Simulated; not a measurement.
**BeCo: sound and stiffness along [100], [110] and [111]**

Computed with DFT PBEsol, scalar-relativistic, plane waves, PAW. Settings: 420 eV plane-wave cutoff, Γ-centred 16×16×16 mesh, Gaussian smearing of 0.20 eV. Collinear spin, site moments 0.0, 0.4 μB.

Equilibrium structure at this level:
```
CELL_PARAMETERS angstrom
2.56626 0.00000 0.00000
0.00000 2.56626 0.00000
0.00000 0.00000 2.56626
ATOMIC_POSITIONS crystal
Be 0.00000 0.00000 0.00000
Co 0.50000 0.50000 0.50000
```

In a metal, frequencies and elastic constants depend on the k mesh and the smearing, soft modes and shear constants most.

With ions relaxed, on the cubic axes: C11 = 337.1, C12 = 150.1, C44 = 163.6 GPa. The density is 6.676 g/cm³.

Question: Is the crystal stable against strain, and how anisotropic is it?

Answer: Born's conditions hold: C11 + 2C12 = 637.2, C11 − C12 = 187.0 and C44 = 163.6 GPa are all positive. B = (C11 + 2C12)/3 = 212.4 GPa. The two shear moduli are C44 and C′ = (C11 − C12)/2 = 93.5 GPa, so Zener's ratio is A = C44/C′ = 1.75: the tetragonal shear C′ is the soft one, as in many fcc and bcc metals and zincblende crystals. The Cauchy pressure C12 − C44 is -13.6 GPa; it would vanish for pair forces between atoms on inversion centres at zero pressure, and here it is small.

Question: Give the sound speeds along the three symmetry directions.

Answer: The Christoffel equation gives ρv² for each branch:
```
direction branch                    ρv²    GPa v (m/s)
    [100]              L                    C11  337.1     7106
    [100]         T (×2) C44  163.6     4951
    [110]              L   (C11 + C12 + 2C44)/2  407.2     7810
    [110]   T, u ∥ [001]                    C44  163.6     4951
    [110]  T, u ∥ [1-10]          (C11 − C12)/2   93.5     3743
    [111]              L  (C11 + 2C12 + 4C44)/3  430.6     8031
    [111]         T (×2) (C11 − C12 + C44)/3  116.9     4184
```

Question: How does Young's modulus depend on direction?

Answer: Inverting gives S11 = 4.088, S12 = -1.259, S44 = 6.111 TPa⁻¹. Along a unit vector (l, m, n), 1/E = S11 − 2(S11 − S12 − S44/2)(l²m² + m²n² + n²l²), where the last bracket is 0, 1/4 and 1/3 for [100], [110] and [111]: E = 245, 340 and 391 GPa. With A > 1 the body diagonal is stiffest. For a film on (001), the biaxial modulus is C11 + C12 − 2C12²/C11 = 354 GPa and the normal strain is −2C12/C11 = -0.89 times the in-plane one.

Wall time of the runs: PBEsol phonon run, 59 s; PBEsol elastic-constant run (2 atoms), 3 min. They ran on one thread of Arm Neoverse V1. Launch command: `dft run input.yaml --threads 1 --pin off --max-ram 3072MiB --backend cpu --events-out ev --progress --plain --runs-dir out`. Each time covers all that its run computed. The hosts were shared, and the program was a development build.
